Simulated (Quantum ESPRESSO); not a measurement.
# GeSe (Pnma) in Quantum ESPRESSO: reference runs

Aim: a first look at GeSe with PBE, on the cell as given and on a disturbed one.

Program: Quantum ESPRESSO 7.5. These are calculated values, not measurements. Logs are shortened: lines on timing, memory, paths and dates and some standing lists are left out, and cuts for length are marked.

**1. The crystal as given**

It takes space group Pnma (No. 62, orthorhombic). Conventional cell: a = 10.790 Å, b = 3.820 Å, c = 4.380 Å, α = 90.00°, β = 90.00°, γ = 90.00°. Se (site symmetry m) has 3 Ge at 2.54 to 2.58 Å as nearest neighbours. Ge (site symmetry m) is surrounded by 3 Se at 2.54 to 2.58 Å.

**2. Single point, PBE**

Input file pw.in:

```
&CONTROL
  calculation = 'scf'
  prefix = 'pwscf'
  outdir = './tmp'
  pseudo_dir = './pseudo'
  tprnfor = .true.
  tstress = .true.
  disk_io = 'low'
/
&SYSTEM
  ibrav = 0
  nat = 8
  ntyp = 2
  ecutwfc = 55
  ecutrho = 440
  nbnd = 52
  occupations = 'smearing'
  smearing = 'fd'
  degauss = 0.00367493
/
&ELECTRONS
  conv_thr = 1.6d-09
  electron_maxstep = 120
  mixing_beta = 0.5
/
ATOMIC_SPECIES
Se    78.9710 Se_pbe_v1.uspp.F.UPF
Ge    72.6300 ge_pbe_v1.4.uspp.F.UPF
CELL_PARAMETERS angstrom
  10.7900000000    0.0000000000    0.0000000000
   0.0000000000    3.8200000000    0.0000000000
   0.0000000000    0.0000000000    4.3800000000
ATOMIC_POSITIONS crystal
Se     0.1480000000    0.2500000000    0.5030000000
Se     0.6480000000    0.2500000000    0.9970000000
Se     0.3520000000    0.7500000000    0.0030000000
Se     0.8520000000    0.7500000000    0.4970000000
Ge     0.8790000000    0.2500000000    0.1060000000
Ge     0.3790000000    0.2500000000    0.3940000000
Ge     0.6210000000    0.7500000000    0.6060000000
Ge     0.1210000000    0.7500000000    0.8940000000
K_POINTS automatic
3 7 6 0 0 0
```

Input file pp_density.in:

```
&INPUTPP
  prefix = 'pwscf'
  outdir = './tmp'
  filplot = 'density.dat'
  plot_num = 0
/
&PLOT
  nfile = 1
  filepp(1) = 'density.dat'
  iflag = 3
  output_format = 6
  fileout = 'density.cube'
/
```

Input file pp_potential.in:

```
&INPUTPP
  prefix = 'pwscf'
  outdir = './tmp'
  filplot = 'potential.dat'
  plot_num = 11
/
&PLOT
  nfile = 1
  filepp(1) = 'potential.dat'
  iflag = 3
  output_format = 6
  fileout = 'potential.cube'
/
```

Potentials or basis: SSSP 1.3 efficiency PBE.

Run with:

```console
> OMP_NUM_THREADS=1 mpirun -n 2 pw.x -nk 2 -in pw.in > pw.out
> OMP_NUM_THREADS=1 mpirun -n 1 pp.x -in pp_density.in > pp_density.out
> OMP_NUM_THREADS=1 mpirun -n 1 pp.x -in pp_potential.in > pp_potential.out
```

pw.out:

```text
This program is part of the open-source Quantum ESPRESSO suite
     for quantum simulation of materials; please cite
         "P. Giannozzi et al., J. Phys.:Condens. Matter 21 395502 (2009);
         "P. Giannozzi et al., J. Phys.:Condens. Matter 29 465901 (2017);
         "P. Giannozzi et al., J. Chem. Phys. 152 154105 (2020);
     in publications or presentations arising from this work. More details at

     Message from routine setup:
     using ibrav=0 with symmetry is DISCOURAGED, use correct ibrav instead

     K-points division:     npool     =       2
     Subspace diagonalization in iterative solution of the eigenvalue problem:
     a serial algorithm will be used

     G-vector sticks info
     --------------------
     sticks:   dense  smooth     PW     G-vecs:    dense   smooth      PW
     Sum        5161    2575    745               189799    67049   10373

     Using Slab Decomposition

     bravais-lattice index     =            0
     lattice parameter (alat)  =      20.3901  a.u.
     unit-cell volume          =    1218.3036 (a.u.)^3
     number of atoms/cell      =            8
     number of atomic types    =            2
     number of electrons       =        80.00
     number of Kohn-Sham states=           52
     kinetic-energy cutoff     =      55.0000  Ry
     charge density cutoff     =     440.0000  Ry
     scf convergence threshold =      1.6E-09
     mixing beta               =       0.5000
     number of iterations used =            8  plain     mixing
     Exchange-correlation=  SLA  PW   PBX  PBC
                           (   1   4   3   4   0   0   0)

     celldm(1)=  20.390145  celldm(2)=   0.000000  celldm(3)=   0.000000
     celldm(4)=   0.000000  celldm(5)=   0.000000  celldm(6)=   0.000000

     crystal axes: (cart. coord. in units of alat)
               a(1) = (   1.000000   0.000000   0.000000 )
               a(2) = (   0.000000   0.354032   0.000000 )
               a(3) = (   0.000000   0.000000   0.405931 )

     reciprocal axes: (cart. coord. in units 2 pi/alat)
               b(1) = (  1.000000  0.000000  0.000000 )
               b(2) = (  0.000000  2.824607  0.000000 )
               b(3) = (  0.000000  0.000000  2.463470 )

     PseudoPot. # 1 for Se read from file:
     Se_pbe_v1.uspp.F.UPF
     Pseudo is Ultrasoft + core correction, Zval =  6.0
     Generated by new atomic code, or converted to UPF format
     Using radial grid of  877 points,  6 beta functions with:
                l(1) =   0
                l(2) =   0
                l(3) =   1
                l(4) =   1
                l(5) =   2
                l(6) =   2
     Q(r) pseudized with  8 coefficients,  rinner =    1.300   1.300   1.300
                                                       1.300   1.300

     PseudoPot. # 2 for Ge read from file:
     ge_pbe_v1.4.uspp.F.UPF
     Pseudo is Ultrasoft + core correction, Zval = 14.0
     Generated by new atomic code, or converted to UPF format
     Using radial grid of  873 points,  6 beta functions with:
                l(1) =   0
                l(2) =   0
                l(3) =   1
                l(4) =   1
                l(5) =   2
                l(6) =   2
     Q(r) pseudized with  8 coefficients,  rinner =    1.400   1.400   1.400
                                                       1.400   1.400

     atomic species   valence    mass     pseudopotential
     Se                6.00    78.97100     Se( 1.00)
     Ge               14.00    72.63000     Ge( 1.00)

      8 Sym. Ops., with inversion, found ( 6 have fractional translation)

   Cartesian axes

     site n.     atom                  positions (alat units)
         1        Se     tau(   1) = (   0.1480000   0.0885079   0.2041835  )
         2        Se     tau(   2) = (   0.6480000   0.0885079   0.4047136  )
         3        Se     tau(   3) = (   0.3520000   0.2655236   0.0012178  )
         4        Se     tau(   4) = (   0.8520000   0.2655236   0.2017479  )
         5        Ge     tau(   5) = (   0.8790000   0.0885079   0.0430287  )
         6        Ge     tau(   6) = (   0.3790000   0.0885079   0.1599370  )
         7        Ge     tau(   7) = (   0.6210000   0.2655236   0.2459944  )
         8        Ge     tau(   8) = (   0.1210000   0.2655236   0.3629027  )

     number of k points=    32  Fermi-Dirac smearing, width (Ry)=  0.0037
                       cart. coord. in units 2pi/alat
        k(    1) = (   0.0000000   0.0000000   0.0000000), wk =   0.0158730
        k(    2) = (   0.0000000   0.0000000   0.4105784), wk =   0.0317460
        k(    3) = (   0.0000000   0.0000000   0.8211568), wk =   0.0317460
        k(    4) = (   0.0000000   0.0000000  -1.2317352), wk =   0.0158730
        k(    5) = (   0.0000000   0.4035153   0.0000000), wk =   0.0317460
        k(    6) = (   0.0000000   0.4035153   0.4105784), wk =   0.0634921
[... 24 lines left out ...]
        k(   31) = (   0.3333333   1.2105460   0.8211568), wk =   0.1269841
        k(   32) = (   0.3333333   1.2105460  -1.2317352), wk =   0.0634921

     Dense  grid:   189799 G-vectors     FFT dimensions: ( 144,  50,  60)

     Smooth grid:    67049 G-vectors     FFT dimensions: ( 100,  36,  40)

     Initial potential from superposition of free atoms

     starting charge      79.9962, renormalised to      80.0000
     Starting wfcs are   52 randomized atomic wfcs

     Self-consistent Calculation

     iteration #  1     ecut=    55.00 Ry     beta= 0.50
     Davidson diagonalization with overlap
     ethr =  1.00E-02,  avg # of iterations =  3.2

     Threshold (ethr) on eigenvalues was too large:
     Diagonalizing with lowered threshold

     Davidson diagonalization with overlap
     ethr =  1.38E-04,  avg # of iterations =  3.7

     total energy              =   -1029.11492028 Ry
     estimated scf accuracy    <       0.10804725 Ry

     iteration #  2     ecut=    55.00 Ry     beta= 0.50
     Davidson diagonalization with overlap
     ethr =  1.35E-04,  avg # of iterations =  2.0

     total energy              =   -1029.13369042 Ry
     estimated scf accuracy    <       0.02084198 Ry

     iteration #  3     ecut=    55.00 Ry     beta= 0.50
     Davidson diagonalization with overlap
     ethr =  2.61E-05,  avg # of iterations =  2.5

     total energy              =   -1029.13697663 Ry
     estimated scf accuracy    <       0.00348612 Ry

     iteration #  4     ecut=    55.00 Ry     beta= 0.50
     Davidson diagonalization with overlap
     ethr =  4.36E-06,  avg # of iterations =  3.0

     total energy              =   -1029.13726234 Ry
     estimated scf accuracy    <       0.00020794 Ry

     iteration #  5     ecut=    55.00 Ry     beta= 0.50
     Davidson diagonalization with overlap
     ethr =  2.60E-07,  avg # of iterations =  4.8

     total energy              =   -1029.13737634 Ry
     estimated scf accuracy    <       0.00001146 Ry

     iteration #  6     ecut=    55.00 Ry     beta= 0.50
     Davidson diagonalization with overlap
     ethr =  1.43E-08,  avg # of iterations =  3.5

     total energy              =   -1029.13738019 Ry
     estimated scf accuracy    <       0.00000069 Ry

     iteration #  7     ecut=    55.00 Ry     beta= 0.50
     Davidson diagonalization with overlap
     ethr =  8.63E-10,  avg # of iterations =  5.8

     total energy              =   -1029.13738090 Ry
     estimated scf accuracy    <       0.00000006 Ry

     iteration #  8     ecut=    55.00 Ry     beta= 0.50
     Davidson diagonalization with overlap
     ethr =  7.23E-11,  avg # of iterations =  3.2

     total energy              =   -1029.13738092 Ry
     estimated scf accuracy    <          8.6E-09 Ry

     iteration #  9     ecut=    55.00 Ry     beta= 0.50
     Davidson diagonalization with overlap
     ethr =  1.07E-11,  avg # of iterations =  3.7

     End of self-consistent calculation

          k = 0.0000 0.0000 0.0000 (  8351 PWs)   bands (ev):

   -17.0148 -17.0112 -17.0097 -17.0095 -17.0080 -17.0078 -17.0072 -17.0062
   -16.9884 -16.9875 -16.9839 -16.9821 -16.9819 -16.9810 -16.9672 -16.9660
   -16.9650 -16.9641 -16.9626 -16.9617  -7.0862  -6.7024  -5.6114  -4.9919
    -0.6606   0.0443   1.5889   2.1716   2.1853   3.6460   3.8412   4.0052
     4.1433   4.6067   5.5099   5.6883   6.2241   6.4584   6.7372   7.4700
     8.1991  10.2093  10.2974  10.3185  10.6134  11.0269  11.0402  11.8309
    12.4794  12.9576  13.3039  13.6500

          k = 0.0000 0.0000 0.4106 (  8399 PWs)   bands (ev):

   -17.0144 -17.0109 -17.0099 -17.0097 -17.0085 -17.0078 -17.0073 -17.0064
   -16.9876 -16.9865 -16.9838 -16.9822 -16.9817 -16.9812 -16.9670 -16.9659
   -16.9647 -16.9643 -16.9629 -16.9620  -6.9504  -6.5746  -5.6114  -5.0563
    -1.0664  -0.1084   0.8443   1.6049   2.2847   3.9521   4.3071   4.4523
     4.7557   4.7617   5.5773   6.0799   6.2172   6.2628   6.9218   7.3811
     8.3459   9.6466  10.1917  10.3193  10.4230  10.5841  11.3888  11.4985
    11.7674  12.6104  13.0124  13.0707

          k = 0.0000 0.0000 0.8212 (  8416 PWs)   bands (ev):

   -17.0132 -17.0105 -17.0102 -17.0101 -17.0094 -17.0080 -17.0078 -17.0070
   -16.9857 -16.9845 -16.9832 -16.9827 -16.9817 -16.9817 -16.9664 -16.9657
   -16.9648 -16.9642 -16.9639 -16.9626  -6.5759  -6.2210  -5.7191  -5.3030
    -1.5027  -0.4131  -0.2975   0.7237   2.7333   4.3344   4.7598   5.1591
     5.3600   5.5859   5.6362   5.9768   6.0697   7.0177   7.0651   7.5664
     8.6622   8.9693   9.1678   9.6434   9.9214  10.5245  10.7236  10.8018
    11.3157  11.8390  12.5071  13.7032

          k = 0.0000 0.0000-1.2317 (  8432 PWs)   bands (ev):

   -17.0118 -17.0118 -17.0101 -17.0101 -17.0090 -17.0090 -17.0076 -17.0076
   -16.9838 -16.9838 -16.9826 -16.9826 -16.9825 -16.9825 -16.9656 -16.9656
   -16.9649 -16.9649 -16.9634 -16.9634  -6.0858  -6.0858  -5.7412  -5.7412
    -1.2904  -1.2904  -0.0255  -0.0255   3.5406   3.5406   5.3346   5.3346
     5.6665   5.6665   6.1550   6.1550   6.5514   6.5514   7.1692   7.1692
     8.9038   8.9038   9.6607   9.6607   9.6608   9.6608  10.1252  10.1252
    10.9514  10.9514  13.6048  13.6048

          k = 0.0000 0.4035 0.0000 (  8389 PWs)   bands (ev):

   -17.0132 -17.0113 -17.0106 -17.0089 -17.0079 -17.0075 -17.0070 -17.0059
   -16.9882 -16.9874 -16.9836 -16.9835 -16.9824 -16.9796 -16.9691 -16.9666
   -16.9652 -16.9634 -16.9621 -16.9605  -6.9354  -6.5639  -5.5187  -4.9584
    -0.8257  -0.1843   1.4604   1.5815   2.2175   3.7429   3.8201   4.1375
     4.2311   4.3325   5.5714   5.7469   5.8705   6.7265   6.7841   7.2856
     8.3646   9.8127  10.3033  10.6328  10.7768  10.9200  11.3610  11.3812
    11.6966  12.6019  13.0108  13.0503
[... 241 lines left out ...]
          k = 0.3333 1.2105 0.4106 (  8384 PWs)   bands (ev):

   -17.0146 -17.0142 -17.0139 -17.0135 -17.0032 -17.0026 -17.0021 -17.0019
   -16.9870 -16.9867 -16.9860 -16.9854 -16.9782 -16.9772 -16.9750 -16.9748
   -16.9610 -16.9606 -16.9600 -16.9597  -5.7573  -5.6599  -5.2690  -5.2510
    -1.0961  -0.7865  -0.5494  -0.2730   3.2379   3.3616   3.8635   4.1223
     4.3204   4.8620   4.9265   5.3460   5.5753   5.9853   6.1546   6.5154
     8.9906   9.1744   9.3362   9.8187  10.4112  10.5300  10.9215  11.0724
    11.3792  11.8610  11.9695  12.1625

          k = 0.3333 1.2105 0.8212 (  8366 PWs)   bands (ev):

   -17.0156 -17.0153 -17.0148 -17.0145 -17.0030 -17.0026 -17.0020 -17.0019
   -16.9866 -16.9864 -16.9851 -16.9849 -16.9778 -16.9773 -16.9745 -16.9744
   -16.9611 -16.9608 -16.9599 -16.9597  -5.5533  -5.4774  -5.2471  -5.2184
    -0.8128  -0.5777  -0.3726  -0.2675   2.4257   2.6921   3.0804   3.3728
     3.5922   3.9547   4.1153   4.6941   5.3810   5.9485   6.0948   6.3805
     9.7011  10.1440  10.6081  10.9066  10.9610  11.1806  11.8199  11.9883
    12.6170  13.0759  13.4625  14.0066

          k = 0.3333 1.2105-1.2317 (  8362 PWs)   bands (ev):

   -17.0160 -17.0160 -17.0151 -17.0151 -17.0028 -17.0028 -17.0019 -17.0019
   -16.9863 -16.9863 -16.9847 -16.9847 -16.9774 -16.9774 -16.9742 -16.9742
   -16.9610 -16.9610 -16.9597 -16.9597  -5.3661  -5.3661  -5.2661  -5.2661
    -0.5732  -0.5732  -0.2670  -0.2670   2.3729   2.3729   2.7452   2.7452
     3.4982   3.4982   3.9723   3.9723   5.6996   5.6996   6.1992   6.1992
    10.0314  10.0314  10.5861  10.5861  12.2753  12.2753  12.4441  12.4441
    13.8858  13.8858  14.5109  14.5109

     the Fermi energy is     7.8986 ev

!    total energy              =   -1029.13738092 Ry
     estimated scf accuracy    <          2.5E-10 Ry
     smearing contrib. (-TS)   =      -0.00000295 Ry
     internal energy E=F+TS    =   -1029.13737797 Ry

     The total energy is F=E-TS. E is the sum of the following terms:
     one-electron contribution =    -560.09917448 Ry
     hartree contribution      =     344.18867142 Ry
     xc contribution           =    -351.82717909 Ry
     ewald contribution        =    -461.39969583 Ry

     convergence has been achieved in   9 iterations

     Forces acting on atoms (cartesian axes, Ry/au):

     atom    1 type  1   force =    -0.00990464   -0.00000000   -0.00128603
     atom    2 type  1   force =    -0.00990464    0.00000000    0.00128603
     atom    3 type  1   force =     0.00990464   -0.00000000   -0.00128603
     atom    4 type  1   force =     0.00990464   -0.00000000    0.00128603
     atom    5 type  2   force =     0.00792162   -0.00000000   -0.00126699
     atom    6 type  2   force =     0.00792162    0.00000000    0.00126699
     atom    7 type  2   force =    -0.00792162    0.00000000   -0.00126699
     atom    8 type  2   force =    -0.00792162   -0.00000000    0.00126699

     Total force =     0.025621     Total SCF correction =     0.000066

     Computing stress (Cartesian axis) and pressure

          total   stress  (Ry/bohr**3)                   (kbar)     P=       31.81
   0.00025958   0.00000000   0.00000000           38.19        0.00        0.00
   0.00000000   0.00021477   0.00000000            0.00       31.59        0.00
   0.00000000   0.00000000   0.00017442            0.00        0.00       25.66

=------------------------------------------------------------------------------=
   JOB DONE.
=------------------------------------------------------------------------------=
```

Run time: 2.4 min. Hardware: 2 MPI ranks of Intel Xeon Platinum 8488C (Sapphire Rapids), shared host; peak memory 1.1 GiB.

What came out:

- Free energy: -14002.1274 eV
- Pressure: 3.2 GPa
- Largest force: 0.257 eV/Å
- Band gap on the k mesh: 0.63 eV, indirect (least direct gap 0.73 eV)

Forces in eV/Å, atoms in the order of the input:
```
Se  -0.255  0.000 -0.033
Se  -0.255  0.000  0.033
Se   0.255  0.000 -0.033
Se   0.255  0.000  0.033
Ge   0.204  0.000 -0.033
Ge   0.204  0.000  0.033
Ge  -0.204  0.000 -0.033
Ge  -0.204  0.000  0.033
```

Caveat: an odd mesh through Γ misses points on the zone boundary, where band edges often lie.

[end of part 1 of 2]
